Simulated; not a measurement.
# SrO (Fm-3m): notebook

One crystal, SrO, is run at these levels: PBE, LDA; tasks: band structure.

Program: an electronic-structure code. These are calculated values, not measurements. Logs are shortened: lines on timing, memory, paths and dates and some standing lists are left out, and cuts for length are marked.

### 1 The structure

It takes space group Fm-3m (No. 225, cubic). Conventional cell: a = 5.133 Å, b = 5.133 Å, c = 5.133 Å, α = 90.00°, β = 90.00°, γ = 90.00°. Around Sr (site symmetry m-3m) lie 6 O at 2.57 Å. Around O (site symmetry m-3m) lie 6 Sr at 2.57 Å.

### 2 Band structure, PBE

File input.yaml:

```yaml
crystal:
  lattice:
    - [0.0, 2.5663, 2.5663]
    - [2.5663, 0.0, 2.5663]
    - [2.5663, 2.5663, 0.0]
  atoms:
    - { symbol: Sr, position: [0.5, 0.5, 0.5] }
    - { symbol: O, position: [0.0, 0.0, 0.0] }
hamiltonian:
  xc: pbe
  pseudopotentials: { kind: paw }
kpoints:
  mp_grid: { grid: [9, 9, 9] }
  band_path:
    path:
      - [[0.0, 0.0, 0.0], [0.5, 0.0, 0.5], [0.5, 0.25, 0.75], [0.375, 0.375, 0.75], [0.0, 0.0, 0.0], [0.5, 0.5, 0.5], [0.625, 0.25, 0.625], [0.5, 0.25, 0.75], [0.5, 0.5, 0.5], [0.375, 0.375, 0.75]]
      - [[0.625, 0.25, 0.625], [0.5, 0.0, 0.5]]
    npoints: 14
scf:
  occupations: { method: fermi_dirac, width: 0.05 }
  n_extra_bands: 6
output:
  forces: true
  stress: true
  eigenvalues: true
  fatbands: false
```

Potentials or basis: built-in PAW.

On the command line:

```sh
$ dft run input.yaml --threads 2 --pin off --max-ram 5632MiB --backend cpu --events-out ev --progress --plain --runs-dir out
```

Log:

```text
Warning: RAYON_NUM_THREADS=2 ignored (pool sized by the plan → 2); use --threads N
scf.n_extra_bands = 6 over 8 filled bands (N_el = 16.0): the run solves 14 bands
Engine: dft, aarch64-unknown-linux-gnu
Pseudopotentials: kind: paw
Pseudopotential: Sr, paw, valence charge 10, recommended cutoff 420 eV (normal), Sr.paw
Pseudopotential: O, paw, valence charge 6, recommended cutoff 420 eV (normal), O.paw
Functional definition: PBE
  parameter kappa = 0.804
  parameter beta = 0.06672455060314922
  exchange = pbe_x(kappa = kappa, mu = beta*pi^2/3)
  correlation = pbe_c(beta = beta)
Crystal: 2 atoms, lattice volume = 33.803 Å³
Basis set: ecut = 420 eV, 645 PW (Γ), exchange–correlation on 50×50×50 points (8 copies of the dense FFT grid, shifted against one another)
Bands: 14, of which v1, the nominal top of the filled ones, is band 8 counted from 1 (7 counted from 0)
Symmetry: 48 space group operations
Space group: Fm-3m (ITA 225), of the structure as read, at distance tolerance 3.2e-5 Å
k-points: 35 of 729
Non-local potential: Sr, projectors of the file, l = 0: 3, l = 1: 2, l = 2: 2
Non-local potential: O, projectors of the file, l = 0: 2, l = 1: 2, l = 2: 1
PAW form: soft (Blöchl's): semilocal exchange-correlation on the pseudo side does not see the compensation charge
PAW one-centre angular grid: Sr, 110 points (default); XC on 64 Gauss nodes
PAW one-centre angular grid: O, 110 points (default); XC on 64 Gauss nodes
Initial density: superposition of atomic densities (neutral atoms: chi_scale 0, normalization atom), corrected by the library's trained network
Initial wavefunctions: pseudopotential atomic-orbital guess
Functional: x = pbe(κ = 0.804, μ = 0.2195149727645171), c = pbe(β = 0.06672455060314922)
SCF iter   1: F=—  HF=-4114.615683 eV  |F-HF|=—  |Δ(HF+E_count)|=         —  Δρ=3.69e-4  dr2=1.10e-5  ethr=1.77e-3  ⟨swp⟩=8.7  Hψ=3786  notcnv=0  defer=3
preconditioner: auto → none  [insulator: Δε(μ)=3.359 eV  Ē_g=17.450 eV  σ=0.050 eV  W_gap=1.00  n_scr=8 (ndim 8)  ℏωp=23.9 eV  f_vac=0.000  D(μ)=0.00/eV (n_scr^D=0)  ε∞_Penn≈2.9]
SCF iter   2: F=—  HF=-4114.616145 eV  |F-HF|=—  |Δ(HF+E_count)|=   4.62e-4  Δρ=3.87e-4  dr2=4.85e-5  ethr=6.85e-8  ⟨swp⟩=4.1  Hψ=1455  notcnv=0  defer=18
SCF iter   3: F=—  HF=-4114.616174 eV  |F-HF|=—  |Δ(HF+E_count)|=   2.89e-5  Δρ=1.92e-4  dr2=1.07e-5  ethr=6.85e-8  ⟨swp⟩=2.0  Hψ=535  notcnv=0  defer=18
SCF iter   4: F=—  HF=-4114.616197 eV  |F-HF|=—  |Δ(HF+E_count)|=   2.31e-5  Δρ=4.70e-5  dr2=6.82e-7  ethr=6.69e-8  ⟨swp⟩=2.0  Hψ=536  notcnv=0  defer=18
SCF iter   5: F=—  HF=-4114.616197 eV  |F-HF|=—  |Δ(HF+E_count)|=   7.04e-8  Δρ=2.40e-5  dr2=2.08e-7  ethr=4.26e-9  ⟨swp⟩=1.7  Hψ=526  notcnv=0  defer=18
SCF iter   6: F=-4114.616197 eV  HF=-4114.616197 eV  |F-HF|=2.87e-8  |Δ(HF+E_count)|=   4.19e-8  Δρ=1.00e-5  dr2=3.31e-8  ethr=6.25e-10  ⟨swp⟩=8.7  Hψ=2133  notcnv=0
SCF 1 converged in 6 iterations: F = -4114.616197 eV  dr2 = 3.31e-8
NSCF: frozen V_eff on 142 k-points
SCF converged after 6 iterations
Free energy (F): -4114.616197 eV
Harris-Foulkes:  -4114.616197 eV  (|F-HF|=2.87e-8)
Internal energy: -4114.616197 eV  (E = F + TS)
E sigma→0 (E₀):  -4114.616197 eV
Fermi energy:    9.703936 eV
--- Per-component energies (eV) ---
  E_band       = -56.766284
  E_kinetic    = 423.488823
  E_local      = -861.439513  (includes V_loc(G=0)·N_el)
  E_nonlocal   = 250.220596
  E_hartree    = 233.146361
  E_xc         = -249.540920
  E_vxc        = -259.392425  (∫ρ·V_xc dr)
  E_paw        = -2852.376739  (= ΣΔE_a)
  E_vpaw       = -75.935781  (= ΣTr[D̂ρ^β])
  E_aug_tail   = 0.002416  (compensation charges beyond the density's cutoff)
  E_ewald      = -1058.117221
  E_smearing   = -0.000000  (= −TS)
  E_closure    = 0.000000  (closes the sum)
  Σ components = -4114.616197   (vs F -4114.616197, Δ=0.00e0)
--- Forces (eV/Å), atoms counted from 1 ---
  atom   1  Sr     0.00000000    -0.00000000    -0.00000000
  atom   2  O     -0.00000000     0.00000000     0.00000000
  max |Σ_I F_I| component: 1.87e-29 eV/Å
--- Stress (GPa, compression-positive) ---
        3.324080       0.000000      -0.000000
        0.000000       3.324080      -0.000000
       -0.000000      -0.000000       3.324080
  P = ⅓ Tr σ = 3.3241 GPa (33.241 kbar)
--- Band table (eV; the first three rows and the last of 35) ---
  k-point 0: bands = ["-24.2890", "-7.0713", "-5.9221", "-5.9221", "-5.9221", "7.9973", "7.9973", "7.9973", "12.0453", "14.2710", "14.2710", "14.2710", "16.4557", "16.4557"]
  k-point 1: bands = ["-24.2727", "-7.3669", "-5.9319", "-5.9319", "-5.6671", "7.6318", "7.8416", "7.8416", "12.6090", "14.1337", "14.5122", "14.5122", "16.7806", "16.7806"]
  k-point 2: bands = ["-24.2310", "-7.8768", "-5.9566", "-5.9566", "-5.2606", "6.9110", "7.4822", "7.4822", "13.8626", "14.0665", "15.1850", "15.1850", "17.6214", "17.6214"]
  k-point 34: bands = ["-24.1071", "-7.8122", "-6.5505", "-6.5421", "-5.3575", "6.8698", "7.4815", "7.6063", "13.6089", "14.6278", "16.7555", "18.9297", "19.3728", "20.8774"]
```

bands.tsv:

```text
# k_distance	band_0	band_1	band_2	band_3	band_4	band_5	band_6	band_7	band_8	band_9	band_10	band_11	band_12	band_13
# fermi_ev = 9.703936
# lock_threshold_ev = 1e-6
# [0, 0, 0] at k_distance = 0.000000
[... 154 lines left out ...]
7.734542	-33.809529	-16.880294	-16.591410	-15.991145	-15.875040	-2.106421	-1.878682	-1.830473	1.747822	6.289490	8.109908	8.651653	9.402149	10.098821
7.765457	-33.809584	-16.829600	-16.597612	-15.995213	-15.925124	-2.103906	-1.836474	-1.808519	1.685632	6.243233	8.301238	8.613782	9.440150	9.888795
7.796372	-33.809631	-16.789143	-16.602066	-15.998139	-15.965113	-2.102299	-1.805446	-1.792697	1.640587	6.209497	8.478022	8.586250	9.467477	9.698472
7.827287	-33.809662	-16.762649	-16.604742	-15.999905	-15.991317	-2.101290	-1.786424	-1.783255	1.613301	6.188976	8.569533	8.618053	9.483945	9.550181
7.858202	-33.809673	-16.753372	-16.605636	-16.000494	-16.000494	-2.100964	-1.780038	-1.780038	1.604158	6.182088	8.563932	8.676060	9.489448	9.489448
```

It took 1.3 s on 2 threads of Arm Neoverse V1, shared host; peak memory 0.27 GiB.

Results:

* Free energy: -4114.6162 eV
* Pressure: 3.3 GPa
* Band gap on the k mesh: 3.37 eV, indirect (least direct gap 3.45 eV)
* Band gap along the path: 3.31 eV, indirect (least direct gap 3.38 eV)

Levels at the corners of the path, in eV from the valence-band top:
| point | band 6 | band 7 | band 8 | band 9 | band 10 | band 11 |
| --- | --- | --- | --- | --- | --- | --- |
| Γ | 0.00 | 0.00 | 0.00 | 4.05 | 6.27 | 6.27 |
| X | -0.39 | -0.07 | -0.07 | 3.31 | 7.89 | 10.27 |
| W | -1.11 | -0.41 | -0.41 | 6.06 | 6.06 | 8.71 |
| K | -0.94 | -0.56 | -0.44 | 4.82 | 7.95 | 8.82 |
| Γ | 0.00 | 0.00 | 0.00 | 4.05 | 6.27 | 6.27 |
| L | -2.15 | -1.12 | -1.12 | 6.61 | 8.47 | 8.93 |
| U | -0.94 | -0.56 | -0.44 | 4.82 | 7.95 | 8.82 |
| W | -1.11 | -0.41 | -0.41 | 6.06 | 6.06 | 8.71 |
| L | -2.15 | -1.12 | -1.12 | 6.61 | 8.47 | 8.93 |
| K | -0.94 | -0.56 | -0.44 | 4.82 | 7.95 | 8.82 |
| U | -0.94 | -0.56 | -0.44 | 4.82 | 7.95 | 8.82 |
| X | -0.39 | -0.07 | -0.07 | 3.31 | 7.89 | 10.27 |

Caveat: the k mesh misses the band edges, so the gap on the mesh is wider than the one along the path; the pressure holds a Pulay correction of +0.4 GPa for the finite cutoff.

### 3 Band structure, PBE, spin-orbit coupling, no magnetisation

input.yaml, as its differences from that of step 2:

```diff
@@ -10,5 +10,8 @@
   xc: pbe
-  pseudopotentials: { kind: paw }
+  pseudopotentials: { kind: paw_fr }
+magnetization:
+  noncollinear: true
+  spin_orbit: true
 kpoints:
-  mp_grid: { grid: [9, 9, 9] }
+  mp_grid: { grid: [7, 7, 7] }
   band_path:
@@ -26 +29,5 @@
   fatbands: false
+  write_density: true
+  write_potential: true
+  elf: true
+  volumetric_format: npy
```

Potentials or basis: built-in PAW.

On the command line:

```sh
$ dft run input.yaml --threads 2 --pin off --max-ram 5632MiB --backend cpu --events-out ev --progress --plain --runs-dir out
```

It took 7 s on 2 threads of Arm Neoverse V1, shared host; peak memory 0.36 GiB.

It converged, with:

```yaml
Free_energy: -4115.2293 eV
Pressure: 3.3 GPa
Band_gap_on_the_k_mesh: 3.39 eV, indirect (least direct gap 3.45 eV)
Band_gap_along_the_path: 3.29 eV, indirect (least direct gap 3.34 eV)
```

Levels at the corners of the path, in eV from the valence-band top:
| point | band 14 | band 15 | band 16 | band 17 | band 18 | band 19 |
| --- | --- | --- | --- | --- | --- | --- |
| Γ | 0.00 | 0.00 | 0.00 | 4.03 | 4.03 | 6.24 |
| X | -0.13 | -0.05 | -0.05 | 3.29 | 3.29 | 7.87 |
| W | -0.47 | -0.39 | -0.39 | 6.04 | 6.04 | 6.04 |
| K | -0.58 | -0.46 | -0.46 | 4.80 | 4.80 | 7.93 |
| Γ | 0.00 | 0.00 | 0.00 | 4.03 | 4.03 | 6.24 |
| L | -1.15 | -1.13 | -1.13 | 6.59 | 6.59 | 8.44 |
| U | -0.58 | -0.46 | -0.46 | 4.80 | 4.80 | 7.93 |
| W | -0.47 | -0.39 | -0.39 | 6.04 | 6.04 | 6.04 |
| L | -1.15 | -1.13 | -1.13 | 6.59 | 6.59 | 8.44 |
| K | -0.58 | -0.46 | -0.46 | 4.80 | 4.80 | 7.93 |
| U | -0.58 | -0.46 | -0.46 | 4.80 | 4.80 | 7.93 |
| X | -0.13 | -0.05 | -0.05 | 3.29 | 3.29 | 7.87 |

Caveat: the k mesh misses the band edges, so the gap on the mesh is wider than the one along the path; the pressure holds a Pulay correction of +0.4 GPa for the finite cutoff. As with any semilocal functional, this PBE gap is likely too small.

### 4 Band structure, LDA

input.yaml, as its differences from that of step 3:

```diff
@@ -9,9 +9,6 @@
 hamiltonian:
-  xc: pbe
-  pseudopotentials: { kind: paw_fr }
-magnetization:
-  noncollinear: true
-  spin_orbit: true
+  xc: lda
+  pseudopotentials: { kind: paw }
 kpoints:
-  mp_grid: { grid: [7, 7, 7] }
+  mp_grid: { grid: [9, 9, 9] }
   band_path:
@@ -28,3 +25,3 @@
   eigenvalues: true
-  fatbands: false
+  fatbands: true
   write_density: true
```

Potentials or basis: built-in PAW.

On the command line:

```sh
$ dft run input.yaml --threads 2 --pin off --max-ram 5632MiB --backend cpu --events-out ev --progress --plain --runs-dir out
```

Log:

```text
Warning: RAYON_NUM_THREADS=2 ignored (pool sized by the plan → 2); use --threads N
scf.n_extra_bands = 6 over 8 filled bands (N_el = 16.0): the run solves 14 bands
[... 4 set-up lines as earlier in the session ...]
Functional definition: SPW92
  exchange = slater_x
  correlation = pw_c
Crystal: 2 atoms, lattice volume = 33.803 Å³
Basis set: ecut = 420 eV, 645 PW (Γ)
Bands: 14, of which v1, the nominal top of the filled ones, is band 8 counted from 1 (7 counted from 0)
[... 2 set-up lines as earlier in the session ...]
k-points: 35 of 729
[... 3 set-up lines as earlier in the session ...]
PAW frozen core: Sr, regenerated for the run's functional, and the local potential with it (the file was generated under x = pbe(κ = 0.804, μ = 0.2195149727645171), c = pbe(β = 0.06672455060314922))
PAW frozen core: O, regenerated for the run's functional, and the local potential with it (the file was generated under x = pbe(κ = 0.804, μ = 0.2195149727645171), c = pbe(β = 0.06672455060314922))
[... 4 set-up lines as earlier in the session ...]
Functional: x = slater, c = lda
SCF iter   1: F=—  HF=-4002.832601 eV  |F-HF|=—  |Δ(HF+E_count)|=         —  Δρ=1.64e-2  dr2=9.29e-2  ethr=1.77e-3  ⟨swp⟩=8.6  Hψ=3751  notcnv=0  defer=3
preconditioner: auto → none  [insulator: Δε(μ)=2.929 eV  Ē_g=17.174 eV  σ=0.050 eV  W_gap=1.00  n_scr=8 (ndim 8)  ℏωp=23.9 eV  f_vac=0.000  D(μ)=0.00/eV (n_scr^D=0)  ε∞_Penn≈2.9]
SCF iter   2: F=—  HF=-4002.814761 eV  |F-HF|=—  |Δ(HF+E_count)|=   1.78e-2  Δρ=5.23e-3  dr2=1.06e-2  ethr=5.80e-4  ⟨swp⟩=1.9  Hψ=843  notcnv=0  defer=43
SCF iter   3: F=—  HF=-4002.812467 eV  |F-HF|=—  |Δ(HF+E_count)|=   2.29e-3  Δρ=6.32e-4  dr2=9.18e-5  ethr=6.60e-5  ⟨swp⟩=2.0  Hψ=523  notcnv=0  defer=53
SCF iter   4: F=—  HF=-4002.812453 eV  |F-HF|=—  |Δ(HF+E_count)|=   1.41e-5  Δρ=2.78e-5  dr2=1.54e-7  ethr=5.74e-7  ⟨swp⟩=2.5  Hψ=631  notcnv=0  defer=53
iter 5 did not close the SCF: its close was put off for the readings that it lacked (scf_convergence_deferred on its scf_iter line)
SCF iter   5: F=-4002.812453 eV  HF=-4002.812453 eV  |F-HF|=7.28e-10  |Δ(HF+E_count)|=   1.13e-7  Δρ=7.75e-6  dr2=5.54e-9  ethr=9.64e-10  ⟨swp⟩=2.6  Hψ=793  notcnv=0  defer=53
SCF iter   6: F=-4002.812453 eV  HF=-4002.812453 eV  |F-HF|=5.05e-11  |Δ(HF+E_count)|=  3.91e-10  Δρ=1.32e-6  dr2=1.12e-10  ethr=3.47e-11  ⟨swp⟩=11.1  Hψ=3313  notcnv=0
SCF 1 converged in 6 iterations: F = -4002.812453 eV  dr2 = 1.12e-10
NSCF: frozen V_eff on 142 k-points
SCF converged after 6 iterations
Free energy (F): -4002.812453 eV
Harris-Foulkes:  -4002.812453 eV  (|F-HF|=5.05e-11)
Internal energy: -4002.812453 eV  (E = F + TS)
E sigma→0 (E₀):  -4002.812453 eV
Fermi energy:    9.206673 eV
--- Per-component energies (eV) ---
  E_band       = -61.443333
  E_kinetic    = 421.539147
  E_local      = -864.099430  (includes V_loc(G=0)·N_el)
  E_nonlocal   = 256.145388
  E_hartree    = 231.037482
  E_xc         = -245.894332
  E_vxc        = -257.399682  (∫ρ·V_xc dr)
  E_paw        = -2743.817008  (= ΣΔE_a)
  E_vpaw       = -79.706082  (= ΣTr[D̂ρ^β])
  E_aug_tail   = 0.002463  (compensation charges beyond the density's cutoff)
  E_ewald      = -1058.117221
  E_core_change = 0.391057  (= ΣΔE_core)
  E_smearing   = -0.000000  (= −TS)
  E_closure    = 0.000000  (closes the sum)
  Σ components = -4002.812453   (vs F -4002.812453, Δ=0.00e0)
--- Forces (eV/Å), atoms counted from 1 ---
  atom   1  Sr     0.00000000    -0.00000000    -0.00000000
  atom   2  O     -0.00000000     0.00000000    -0.00000000
  max |Σ_I F_I| component: 1.89e-29 eV/Å
--- Stress (GPa, compression-positive) ---
       -3.830855       0.000000      -0.000000
        0.000000      -3.830855      -0.000000
        0.000000      -0.000000      -3.830855
  P = ⅓ Tr σ = -3.8309 GPa (-38.309 kbar)
--- Band table (eV; the first three rows and the last of 35) ---
  k-point 0: bands = ["-24.4999", "-7.1779", "-6.1477", "-6.1477", "-6.1477", "7.5786", "7.5786", "7.5786", "11.4272", "13.7576", "13.7576", "13.7576", "16.0009", "16.0009"]
  k-point 1: bands = ["-24.4830", "-7.5111", "-6.1580", "-6.1580", "-5.8552", "7.1940", "7.4196", "7.4196", "12.0037", "13.6091", "14.0029", "14.0029", "16.3299", "16.3299"]
  k-point 2: bands = ["-24.4399", "-8.0560", "-6.1838", "-6.1838", "-5.4138", "6.4468", "7.0533", "7.0533", "13.2769", "13.5200", "14.6882", "14.6882", "17.1803", "17.1803"]
  k-point 34: bands = ["-24.3115", "-7.9880", "-6.8025", "-6.7975", "-5.5140", "6.4222", "7.0562", "7.1806", "13.0656", "14.0920", "16.3284", "18.5564", "18.9782", "20.2010"]
```

Run time: 1.8 s. Hardware: 2 threads of Arm Neoverse V1, shared host; peak memory 0.29 GiB.

What came out:

| Item | Value |
| --- | --- |
| Free energy | -4002.8125 eV |
| Pressure | -3.8 GPa |
| Band gap on the k mesh | 3.21 eV, indirect (least direct gap 3.29 eV) |
| Band gap along the path | 3.15 eV, indirect (least direct gap 3.23 eV) |

Levels at the corners of the path, in eV from the valence-band top:
```tsv
point	band 4	band 5	band 6	band 7	band 8	band 9	band 10	band 11	band 12	band 13
Γ	-13.73	-13.73	0.00	0.00	0.00	3.85	6.18	6.18	6.18	8.42
X	-14.12	-14.12	-0.39	-0.07	-0.07	3.15	7.84	10.17	10.30	11.26
W	-14.45	-13.10	-1.14	-0.41	-0.41	5.94	5.94	8.71	11.28	11.47
K	-14.01	-13.28	-0.96	-0.57	-0.44	4.69	7.84	8.81	10.24	11.12
Γ	-13.73	-13.73	0.00	0.00	0.00	3.85	6.18	6.18	6.18	8.42
L	-13.81	-12.46	-2.23	-1.14	-1.14	6.51	8.27	8.89	8.89	12.08
U	-14.01	-13.28	-0.96	-0.57	-0.44	4.69	7.84	8.81	10.24	11.12
W	-14.45	-13.10	-1.14	-0.41	-0.41	5.94	5.94	8.71	11.28	11.47
L	-13.81	-12.46	-2.23	-1.14	-1.14	6.51	8.27	8.89	8.89	12.08
K	-14.01	-13.28	-0.96	-0.57	-0.44	4.69	7.84	8.81	10.24	11.12
U	-14.01	-13.28	-0.96	-0.57	-0.44	4.69	7.84	8.81	10.24	11.12
X	-14.12	-14.12	-0.39	-0.07	-0.07	3.15	7.84	10.17	10.30	11.26
```

Caveat: the k mesh misses the band edges, so the gap on the mesh is wider than the one along the path; the pressure holds a Pulay correction of +0.5 GPa for the finite cutoff; the PAW data sets come from PBE, with cores solved anew for the run's functional, which leaves a small shift of forces and pressure. Expect the measured gap to be larger: semilocal functionals such as LDA lack the derivative discontinuity.

### 5 The runs side by side

| level | spin | k mesh | gap on the mesh (eV) | pressure (GPa) |
| --- | --- | --- | --- | --- |
| PBE | off | 9 × 9 × 9 | 3.37 | 3.3 |
| PBE | SOC, no magnetisation | 7 × 7 × 7 | 3.39 | 3.3 |
| LDA | off | 9 × 9 × 9 | 3.21 | -3.8 |

Alike in all rows: task band structure; potentials or basis built-in PAW; cell as given; cutoff (eV) 420; smearing fermi-dirac 0.05 eV.

The pressure there spans -3.8 GPa (LDA) to 3.3 GPa (PBE); a positive pressure means that this level wants a larger cell, a negative one a smaller.

Caveats: the k mesh misses the band edges, so the gap on the mesh is wider than the one along the path; the PAW data sets come from PBE, with cores solved anew for the run's functional, which leaves a small shift of forces and pressure (some runs).

Total energies depend on the potentials used, so only differences within one code and one set of settings carry meaning.
